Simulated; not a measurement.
# TePb (Fm-3m): notebook

Aim: see how the results for TePb move with the level of theory and the settings. Levels: PBEsol0, PBEsol, RPBE, revPBE, BLYP. Tasks: band structure.

Program: an electronic-structure code. These are calculated values, not measurements. Logs are shortened: lines on timing, memory, paths and dates and some standing lists are left out, and cuts for length are marked.

**Measured values to compare with.**

A printed reference work, monograph reports, for a bulk crystal of TePb at 4.2 K: band gap 0.19 eV (direct).

How close the calculation comes is told below.

### Step 1. The crystal as given

The structure is cubic, space group Fm-3m (No. 225). Conventional cell: a = 6.462 Å, b = 6.462 Å, c = 6.462 Å, α = 90.00°, β = 90.00°, γ = 90.00°. Pb (site symmetry m-3m) is surrounded by 6 Te at 3.23 Å. Around Te (site symmetry m-3m) lie 6 Pb at 3.23 Å.

### Step 2. Band structure, PBEsol0

Contents of input.yaml:

```yaml
crystal:
  lattice:
    - [0.0, 3.231, 3.231]
    - [3.231, 0.0, 3.231]
    - [3.231, 3.231, 0.0]
  atoms:
    - { symbol: Pb, position: [0.0, 0.0, 0.0] }
    - { symbol: Te, position: [0.5, 0.5, 0.5] }
hamiltonian:
  xc: { exchange: pbesol, correlation: pbesol, exx: { coeff: 0.25 } }
  pseudopotentials: { kind: paw }
kpoints:
  mp_grid: { grid: [4, 4, 4] }
  band_path:
    path:
      - [[0.0, 0.0, 0.0], [0.5, 0.0, 0.5], [0.5, 0.25, 0.75], [0.375, 0.375, 0.75], [0.0, 0.0, 0.0], [0.5, 0.5, 0.5], [0.625, 0.25, 0.625], [0.5, 0.25, 0.75], [0.5, 0.5, 0.5], [0.375, 0.375, 0.75]]
      - [[0.625, 0.25, 0.625], [0.5, 0.0, 0.5]]
    npoints: 4
scf:
  occupations: { method: fermi_dirac, width: 0.05 }
  n_extra_bands: 6
output:
  forces: true
  stress: true
  eigenvalues: true
  fatbands: false
  write_density: true
  write_potential: true
  elf: true
  volumetric_format: npy
```

Potentials or basis: built-in PAW.

Command:

```
dft run input.yaml --threads 2 --pin off --max-ram 5632MiB --backend cpu --events-out ev --progress --plain --runs-dir out
```

Standard output:

```text
Warning: output.stress: scf.convergence.dr2_threshold = 1e-7 eV (the SCF's general default) is looser than the 2e-10 eV advised for a printed stress (1e-10 eV for each atom of the cell: 2). What an SCF threshold leaves in a stress goes as its square root, and in the free energy as the threshold itself, and one threshold admits the most on a small cell: of the crystals measured, under no hybrid functional and no lock of the moments, on runs that ended without the residual-converged pass, on stresses that held no estimate of that error, the worst erred by over 100 MPa in a component at 1e-7 eV an atom and by under 5 at 1e-10. Set scf.convergence.dr2_threshold to 2e-10 eV or tighter. The threshold is an SCF's pass mark: one that does not reach it within its budget of iterations ends unconverged, or closes short of it on a stop that the run arms, and scf.convergence.dr2_threshold's page says what that costs each kind of run
Warning: output.stress: scf.exx.energy_threshold = 1e-6 eV is looser than the 2e-8 eV advised for a stress under a hybrid functional (1e-8 eV for each atom of the cell: 2). Every SCF of the exchange loop can meet its threshold on dr2 while the loop round them stops early: no threshold on dr2 bounds what that leaves in the stress. Set scf.exx.energy_threshold to 2e-8 eV or tighter. The threshold is the loop's pass mark: a loop that does not reach it within its budget of cycles ends unconverged, and scf.exx.energy_threshold's page has the law
Warning: RAYON_NUM_THREADS=2 ignored (pool sized by the plan → 2); use --threads N
scf.n_extra_bands = 6 over 15 filled bands (N_el = 30.0): the run solves 21 bands
Engine: dft, aarch64-unknown-linux-gnu
Pseudopotentials: kind: paw
Pseudopotential: Pb, paw, valence charge 14, recommended cutoff 420 eV (normal), Pb.paw
Pseudopotential: Te, paw, valence charge 16, recommended cutoff 420 eV (normal), Te.paw
Functional definition: unnamed
  parameter a_1 = 0.25
  exchange = (1 - a_1)*pbe_x(mu = 0.12345679012345678) + a_1*exact_x
  correlation = pbe_c(beta = 0.046)
Crystal: 2 atoms, lattice volume = 67.459 Å³
Basis set: ecut = 420 eV, 1363 PW (Γ), exchange–correlation on 64×64×64 points (8 copies of the dense FFT grid, shifted against one another)
Bands: 21, of which v1, the nominal top of the filled ones, is band 15 counted from 1 (14 counted from 0)
Symmetry: 48 space group operations
Space group: Fm-3m (ITA 225), of the structure as read, at distance tolerance 4.1e-5 Å
k-points: 8 of 64
Non-local potential: Pb, projectors of the file, l = 0: 2, l = 1: 2, l = 2: 2, l = 3: 2
Non-local potential: Te, projectors of the file, l = 0: 2, l = 1: 2, l = 2: 2, l = 3: 2
PAW form: soft (Blöchl's): semilocal exchange-correlation on the pseudo side does not see the compensation charge
PAW frozen core: Pb, regenerated for the run's functional, and the local potential with it (the file was generated under x = pbe(κ = 0.804, μ = 0.2195149727645171), c = pbe(β = 0.06672455060314922))
PAW frozen core: Te, regenerated for the run's functional, and the local potential with it (the file was generated under x = pbe(κ = 0.804, μ = 0.2195149727645171), c = pbe(β = 0.06672455060314922))
PAW one-centre angular grid: Pb, 590 points (default); XC on 64 Gauss nodes
PAW one-centre angular grid: Te, 590 points (default); XC on 64 Gauss nodes
Initial density: superposition of atomic densities (neutral atoms: chi_scale 0, normalization atom), corrected by the library's trained network
Initial wavefunctions: pseudopotential atomic-orbital guess
Functional: x = pbesol(κ = 0.804, μ = 0.12345679012345678), c = pbesol(β = 0.046), warm-up for x = 0.75 pbesol(κ = 0.804, μ = 0.12345679012345678) + 0.25 exact, c = pbesol(β = 0.046)
SCF iter   1: F=—  HF=-18657.184565 eV  |F-HF|=—  |Δ(HF+E_count)|=         —  Δρ=2.18e-3  dr2=5.97e-3  ethr=1.77e-3  ⟨swp⟩=12.9  Hψ=792  notcnv=0
preconditioner: auto → none  [insulator: Δε(μ)=0.648 eV  Ē_g=16.267 eV  σ=0.050 eV  W_gap=1.00  n_scr=14 (ndim 8)  ℏωp=20.2 eV  f_vac=0.014  D(μ)=0.01/eV (n_scr^D=0)]
iter 2 solved again at ethr=1.69e-6 eV; its pass at ethr=1.99e-5 eV (dr2=5.08e-4 eV) is discarded
SCF iter   2: F=—  HF=-18657.183350 eV  |F-HF|=—  |Δ(HF+E_count)|=   1.21e-3  Δρ=7.80e-4  dr2=5.18e-4  ethr=1.69e-6  ⟨swp⟩=2.5  Hψ=786  notcnv=0  defer=4
SCF iter   3: F=—  HF=-18657.183276 eV  |F-HF|=—  |Δ(HF+E_count)|=   7.44e-5  Δρ=3.67e-4  dr2=6.64e-5  ethr=1.69e-6  ⟨swp⟩=3.4  Hψ=314  notcnv=0  defer=2
SCF iter   4: F=-18657.183310 eV  HF=-18657.183307 eV  |F-HF|=2.26e-6  |Δ(HF+E_count)|=   3.19e-5  Δρ=1.38e-4  dr2=1.13e-5  ethr=2.21e-7  ⟨swp⟩=4.0  Hψ=333  notcnv=0  defer=2
SCF 1 stopped early in 4 iterations: F = -18657.183310 eV  dr2 = 1.13e-5
Initial density: handed on by an earlier stage of this run
Initial wavefunctions: those handed on with the density
Functional: x = 0.75 pbesol(κ = 0.804, μ = 0.12345679012345678) + 0.25 exact, c = pbesol(β = 0.046)
Frozen-core exchange: fock
SCF iter   1: F=—  HF=-18725.477848 eV  |F-HF|=—  |Δ(HF+E_count)|=         —  Δρ=5.03e-3  dr2=1.73e-2  ethr=3.75e-7  ⟨swp⟩=10.4  Hψ=881  notcnv=0
preconditioner: auto → none  [insulator: Δε(μ)=1.612 eV  Ē_g=18.857 eV  σ=0.050 eV  W_gap=1.00  n_scr=14 (ndim 8)  ℏωp=20.2 eV  f_vac=0.010  D(μ)=0.00/eV (n_scr^D=0)]
SCF iter   2: F=—  HF=-18725.471907 eV  |F-HF|=—  |Δ(HF+E_count)|=   5.94e-3  Δρ=1.66e-3  dr2=2.91e-3  ethr=3.75e-7  ⟨swp⟩=4.9  Hψ=592  notcnv=0
SCF iter   3: F=—  HF=-18725.480840 eV  |F-HF|=—  |Δ(HF+E_count)|=   8.93e-3  Δρ=1.17e-3  dr2=1.32e-3  ethr=3.75e-7  ⟨swp⟩=5.0  Hψ=524  notcnv=0
SCF iter   4: F=—  HF=-18725.480423 eV  |F-HF|=—  |Δ(HF+E_count)|=   4.16e-4  Δρ=2.15e-4  dr2=9.56e-5  ethr=3.75e-7  ⟨swp⟩=4.2  Hψ=392  notcnv=0
SCF iter   5: F=—  HF=-18725.480732 eV  |F-HF|=—  |Δ(HF+E_count)|=   3.08e-4  Δρ=1.82e-4  dr2=5.43e-5  ethr=5.53e-8  ⟨swp⟩=4.1  Hψ=433  notcnv=0
SCF iter   6: F=-18725.480727 eV  HF=-18725.480729 eV  |F-HF|=1.54e-6  |Δ(HF+E_count)|=   2.74e-6  Δρ=5.11e-5  dr2=2.58e-6  ethr=5.53e-8  ⟨swp⟩=4.1  Hψ=342  notcnv=0
SCF 2 stopped early in 6 iterations: F = -18725.480727 eV  dr2 = 2.58e-6
hybrid outer 1: dexx = +1.105e-2 eV, tail = 6.71e-5 eV
Frozen-core exchange: fock
SCF iter   1: F=—  HF=-18725.480707 eV  |F-HF|=—  |Δ(HF+E_count)|=         —  Δρ=4.42e-5  dr2=9.31e-7  ethr=1.12e-6  ⟨swp⟩=5.0  Hψ=401  notcnv=0
preconditioner: auto → none  [insulator: Δε(μ)=1.648 eV  Ē_g=18.850 eV  σ=0.050 eV  W_gap=1.00  n_scr=14 (ndim 8)  ℏωp=20.2 eV  f_vac=0.010  D(μ)=0.00/eV (n_scr^D=0)]
SCF iter   2: F=—  HF=-18725.480708 eV  |F-HF|=—  |Δ(HF+E_count)|=   6.13e-7  Δρ=1.72e-5  dr2=2.54e-7  ethr=2.84e-9  ⟨swp⟩=4.4  Hψ=483  notcnv=0  defer=1
SCF iter   3: F=-18725.480707 eV  HF=-18725.480707 eV  |F-HF|=3.06e-9  |Δ(HF+E_count)|=   5.54e-8  Δρ=4.49e-6  dr2=1.17e-8  ethr=8.06e-10  ⟨swp⟩=3.1  Hψ=319  notcnv=0  defer=6
SCF 3 converged in 3 iterations: F = -18725.480707 eV  dr2 = 1.17e-8
  Residual-converged pass: ⟨swp⟩=4.0  Hψ=434  notcnv=0  max |occ|·‖R‖ = 2.4e-6 eV (tolerance 2.4e-6 eV)  dr2=1.25e-8  dr2_onsite=1.38e-9  max |Δocc| = 1.5e-14
hybrid outer 2: dexx = +4.875e-7 eV, tail = 3.60e-8 eV, Δε = 3.19e-3 eV (about 1.56e-4 eV left of the loop's levels)
NSCF: frozen V_eff on 42 k-points
hybrid SCF converged: 2 outer / 9 inner (+4 warm-up), last move |dexx| = 4.88e-7 eV, tail = 3.60e-8 eV
Stability not checked: this state was not tested for a lower state beside it, because the functional holds exact exchange (a hybrid, or Hartree-Fock), whose exchange loop this test does not read (fock_operator; see scf.lower_state_search)
Free energy (F): -18725.480707 eV
Frozen-core exchange: fock
Harris-Foulkes:  -18725.480707 eV  (|F-HF|=3.06e-9)
Internal energy: -18725.480707 eV  (E = F + TS)
E sigma→0 (E₀):  -18725.480707 eV
Entropy (-TS):   -0.000000 eV (-0.000 meV/atom)
Fermi energy:    8.836697 eV
--- Per-component energies (eV) ---
  E_band       = -387.807674
  E_kinetic    = 467.738701
  E_local      = -2389.117144  (includes V_loc(G=0)·N_el)
  E_nonlocal   = 43.969631
  E_hartree    = 1255.763956
  E_xc         = -264.370576
  E_vxc        = -183.497652  (∫ρ·V_xc dr)
  E_exx        = -88.785704  (= α·E_x^exact, valence–valence)
  E_paw        = -14898.250138  (= ΣΔE_a)
  E_vpaw       = -660.856850  (= ΣTr[D̂ρ^β])
  E_aug_tail   = -0.000150  (compensation charges beyond the density's cutoff)
  E_ewald      = -2852.919164
  E_core_change = 0.489877  (= ΣΔE_core)
  E_smearing   = -0.000000  (= −TS)
  E_closure    = 0.000005  (closes the sum)
  Σ components = -18725.480707   (vs F -18725.480707, Δ=3.64e-12)
--- Forces (eV/Å), atoms counted from 1 ---
  atom   1  Pb    -0.00000000    -0.00000000    -0.00000000
  atom   2  Te     0.00000000    -0.00000000    -0.00000000
  max |Σ_I F_I| component: 3.29e-30 eV/Å
--- Stress (GPa, compression-positive) ---
       -0.549342       0.000000      -0.000000
        0.000000      -0.549342       0.000000
        0.000000       0.000000      -0.549342
  P = ⅓ Tr σ = -0.5493 GPa (-5.493 kbar)
--- Band table (eV; the first three rows and the last of 8) ---
  k-point 0: bands = ["-30.6835", "-30.6835", "-30.6742", "-30.6742", "-30.6742", "-10.6432", "-10.6432", "-10.6210", "-10.6210", "-10.6210", "-5.4362", "1.9950", "6.3802", "6.3802", "6.3802", "13.3957", "13.3957", "13.3957", "15.0203", "15.0203", "15.0203"]
  k-point 1: bands = ["-30.6833", "-30.6833", "-30.6740", "-30.6739", "-30.6739", "-10.6520", "-10.6520", "-10.6202", "-10.6134", "-10.6134", "-4.8551", "0.2800", "6.5861", "6.5861", "7.3052", "11.1499", "11.5144", "11.5144", "15.1608", "16.2202", "16.2202"]
  k-point 2: bands = ["-30.6831", "-30.6831", "-30.6738", "-30.6736", "-30.6736", "-10.6619", "-10.6619", "-10.6198", "-10.6047", "-10.6047", "-3.8252", "-1.5472", "6.8989", "6.8989", "8.0126", "9.6608", "10.2091", "10.2091", "17.7281", "18.7376", "18.8376"]
  k-point 7: bands = ["-30.6835", "-30.6830", "-30.6737", "-30.6737", "-30.6730", "-10.6930", "-10.6481", "-10.6139", "-10.6139", "-10.5953", "-3.3561", "-0.8124", "3.5990", "3.5990", "7.5628", "10.6823", "14.5038", "14.5038", "16.2939", "16.2939", "20.7791"]
```

It took 2.3 min on 2 threads of Arm Neoverse V1, shared host; peak memory 0.88 GiB.

What came out:

```
Free energy             : -18725.4807 eV
Pressure                : -0.5 GPa
Band gap on the k mesh  : 1.65 eV, direct
Band gap along the path : 1.65 eV, direct
```

Levels at the corners of the path, in eV from the valence-band top:
```
point  band 12  band 13  band 14  band 15  band 16  band 17  band 18  band 19
    Γ    -6.02    -1.63    -1.63    -1.63     5.38     5.38     5.38     7.01
    X    -8.00    -5.23    -3.28    -3.28     4.27     6.92     6.92     8.25
    W    -8.83    -4.41    -4.41    -0.45     2.67     6.49     6.49     8.28
    K    -8.81    -4.75    -2.72    -2.43     4.76     5.03     6.34     7.35
    Γ    -6.02    -1.63    -1.63    -1.63     5.38     5.38     5.38     7.01
    L    -9.56    -1.11    -1.11     0.00     1.65     2.20     2.20     9.72
    U    -8.81    -4.75    -2.72    -2.43     4.76     5.03     6.34     7.35
    W    -8.83    -4.41    -4.41    -0.45     2.67     6.49     6.49     8.28
    L    -9.56    -1.11    -1.11     0.00     1.65     2.20     2.20     9.72
    K    -8.81    -4.75    -2.72    -2.43     4.76     5.03     6.34     7.35
    U    -8.81    -4.75    -2.72    -2.43     4.76     5.03     6.34     7.35
    X    -8.00    -5.23    -3.28    -3.28     4.27     6.92     6.92     8.25
```

Caveat: the k mesh is coarse (spacing up to 0.42 Å⁻¹), so the values aren't converged, least of all with exact exchange; spin-orbit coupling is left out, which as a rule narrows the gap of such compounds by several tenths of an eV; the PAW data sets come from PBE, with cores solved anew for the run's functional, which leaves a small shift of forces and pressure; the thresholds are loose for stress.

(Part 1 of 2 ends here.)
